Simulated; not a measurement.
A 5-atom cell of CaZn₂As₂ started from a crystallographic database at its r2SCAN geometry, run in a PAW code at 2 levels of theory. Spin-unpolarised throughout; all numbers are computed.

The DDH-PBE0 input:
```yaml
crystal:
  lattice:
    - [4.1471145574, 0.0, 0.0]
    - [-2.0735572787, 3.5915065592, 0.0]
    - [0.0, 0.0, 6.987744641]
  atoms:
    - { symbol: Ca, position: [0.0, 0.0, 0.0] }
    - { symbol: Zn, position: [0.3333333333, 0.6666666667, 0.6307496957] }
    - { symbol: Zn, position: [0.6666666667, 0.3333333333, 0.3692503043] }
    - { symbol: As, position: [0.3333333333, 0.6666666667, 0.2595406127] }
    - { symbol: As, position: [0.6666666667, 0.3333333333, 0.7404593873] }
  host: atoms
kpoints:
  mp_grid: { grid: [6, 6, 2] }
  band_path:
    path:
      - [0.0, 0.0, 0.0]
      - [0.5, 0.0, 0.0]
      - [0.3333333333, 0.3333333333, 0.0]
      - [0.0, 0.0, 0.5]
      - [0.5, 0.0, 0.5]
      - [0.3333333333, 0.3333333333, 0.5]
    npoints: 1
hamiltonian:
  xc:
    exchange: pbe
    correlation: pbe
    exx: { coeff: inverse_dielectric }
scf:
  occupations: { method: fixed }
  n_extra_bands: 5
output:
  forces: true
  stress: true
  eigenvalues: true
```

Main results, then, where recorded, the levels near the gap in eV from the Fermi energy (columns number the bands from 0), one row a point of the path (Γ, M, K, A, L, H):
```
Crystal: 5 atoms, lattice volume = 104.078 Å³
Symmetry: 12 space group operations
Space group: P-3m1 (ITA 164)
```
```
ε∞ on k-mesh 6×6×4 of a primitive cell: xx 13.3543, yy 13.3543, zz 12.3396; 3/Tr ε∞, of that cell with its empty space = 0.07682787304861555
Basis set: ecut = 420 eV, 2033 PW (Γ)
k-points: 14 of 72
Exchange kernel: α = 0.0768, full range, Wigner–Seitz truncation, v(0) = 12844.6055 eV·Å³, q-mesh 6×6×2
hybrid outer 1: dexx = +1.568e-3 eV, tail = 1.85e-6 eV
hybrid outer 2: dexx = +1.582e-8 eV, tail = 1.79e-9 eV, Δε = 4.54e-4 eV, ΔF = 1.04e-3 eV/Å
hybrid SCF converged: 2 outer / 12 inner (+5 warm-up)
Free energy (F): -18171.548178 eV
Fermi energy:    9.280532 eV
--- Forces (eV/Å), atoms counted from 1 ---
  atom   1  Ca      0.00000      0.00000      0.00000
  atom   2  Zn      0.00000      0.00000      0.01542
  atom   3  Zn      0.00000      0.00000    -0.01542
  atom   4  As      0.00000      0.00000    -0.14861
  atom   5  As      0.00000      0.00000      0.14861
--- Stress (GPa, compression-positive) ---
        1.607071       0.000000       0.000000
        0.000000       1.607071       0.000000
        0.000000       0.000000       1.321445
  P = ⅓ Tr σ = 1.5119 GPa (15.119 kbar)
```
```tsv
band_27	band_28	band_29	band_30	band_31	band_32	band_33	band_34
-1.443	-1.443	-0.091	0.000	0.000	0.874	1.414	2.522
-4.922	-3.398	-2.588	-2.412	-1.552	1.044	3.013	3.104
-5.294	-4.575	-2.701	-2.701	-2.514	3.043	3.455	3.455
-2.459	-0.896	-0.896	-0.834	-0.834	0.981	2.140	3.056
-5.530	-2.828	-2.714	-1.341	-1.339	1.486	1.921	2.393
-5.517	-4.174	-3.188	-1.987	-1.987	2.241	2.241	4.156
```

With DDH-PBE0 the gap is 0.87 eV and direct, at Γ.

Task: In the first input these blocks are replaced (the band path and keys that only write files left aside):
```yaml
hamiltonian:
  xc: pbe0
```
(crystal.host left out)
What comes out?

Result:
```
Basis set: ecut = 420 eV, 2033 PW (Γ)
k-points: 14 of 72
Exchange kernel: α = 0.2500, full range, Wigner–Seitz truncation, v(0) = 12844.6055 eV·Å³, q-mesh 6×6×2
hybrid outer 1: dexx = +4.873e-2 eV, tail = 2.01e-4 eV
hybrid outer 2: dexx = +7.145e-6 eV, tail = 1.09e-7 eV, Δε = 5.87e-3 eV, ΔF = 1.46e-2 eV/Å
hybrid outer 3: dexx = +2.146e-9 eV, tail = 1.06e-9 eV, Δε = 1.20e-4 eV, ΔF = 8.95e-5 eV/Å
hybrid SCF converged: 3 outer / 17 inner (+5 warm-up)
Free energy (F): -18174.185451 eV
Fermi energy:    8.794384 eV
--- Forces (eV/Å), atoms counted from 1 ---
  atom   1  Ca      0.00000      0.00000      0.00000
  atom   2  Zn      0.00000      0.00000      0.00438
  atom   3  Zn      0.00000      0.00000    -0.00438
  atom   4  As      0.00000      0.00000    -0.08702
  atom   5  As      0.00000      0.00000      0.08702
--- Stress (GPa, compression-positive) ---
        1.042841       0.000000       0.000000
        0.000000       1.042841       0.000000
        0.000000       0.000000       0.824968
  P = ⅓ Tr σ = 0.9702 GPa (9.702 kbar)
```
```tsv
band_27	band_28	band_29	band_30	band_31	band_32	band_33	band_34
-1.536	-1.536	-0.105	0.000	0.000	1.890	2.444	3.582
-5.275	-3.664	-2.763	-2.560	-1.648	1.938	3.999	4.169
-5.634	-4.899	-2.902	-2.902	-2.744	3.918	4.662	4.662
-2.665	-0.961	-0.961	-0.862	-0.862	2.026	3.118	4.166
-5.979	-2.997	-2.882	-1.462	-1.458	2.426	2.817	3.409
-5.899	-4.468	-3.463	-2.114	-2.114	3.222	3.222	5.414
```
With PBE0 the gap is 1.89 eV and direct, at Γ. With the atoms held, the mean pressure is +1.0 GPa (compression positive). (The program warns that its thresholds are loose for a hybrid's stress.)

Totals of different functionals can't be compared.

Spin-orbit coupling is left out.

The meshes of the hybrids are coarse, so their gaps aren't converged to the digits shown.

Run times: 6 timed runs behind this (inputs of 5 atoms) took 8.3 s to 1.9 min of wall time each (median 33 s), on 2 threads of AMD EPYC 7R13 (Zen 3), plus one NVIDIA H100 GPU for 3 of the runs. For example: PBE relaxation, 8.3 s on 2 threads; PBE band structure, 8.3 s on 2 threads; r2SCAN relaxation, 24 s on 2 threads; PBE0 single point, 41 s on one NVIDIA H100 GPU, with 2 threads. The times give a sense of scale, and aren't a controlled comparison. The machines were shared with other jobs. The program was a development build.
